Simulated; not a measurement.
Take a crystal in which Bi has been replaced by As on all its sites, with the cell rescaled by a rough guess (in some cases also distorted within its space group) and nothing relaxed:

```
Tl As S
1.0
    -2.90661    2.90661    6.35449
     2.90661   -2.90661    6.35449
     2.90661    2.90661   -6.35449
Tl As S
2 2 4
Direct
  0.00000 0.00000 0.00000
  0.75000 0.25000 0.50000
  0.25000 0.75000 0.50000
  0.50000 0.50000 0.00000
  0.73122 0.73122 0.00000
  0.26878 0.26878 0.00000
  0.01878 0.51878 0.50000
  0.48122 0.98122 0.50000
```

Level of theory: DFT PBEsol, scalar-relativistic, plane waves, PAW.

Cutoff 420 eV; k points 10×10×10 on the computed 8-atom cell (Γ-centred); Gaussian smearing, width 0.10 eV; no spin polarisation.

(1) What pressure does the cell carry?

(2) Is it a metal on this mesh?

(3) What is its energy against the elements in their standard states?

Spin-orbit coupling is left out, which matters for the bands of heavy elements.

## Answers

(1) The pressure is -9.0 GPa (positive in compression), so the cell would contract.

(2) Yes, a band crosses the Fermi level.

(3) +0.151 eV/atom at this unrelaxed geometry, with the elements in the same functional.

Closed-shell ions balance this formula, so the missing gap can be the error of a semilocal functional.

Timing: 4 timed runs behind this (inputs of 2 to 32 atoms) took 1.1 s to 1.8 min of wall time each, on 1 to 8 threads (processor not recorded). For example: PBEsol single point, 1.8 min on one thread. Launch command of the longest: `dft run input.yaml --threads 1 --pin off --max-ram 2560MiB --backend cpu --events-out ev --progress --plain --runs-dir out`. The program was a development build.
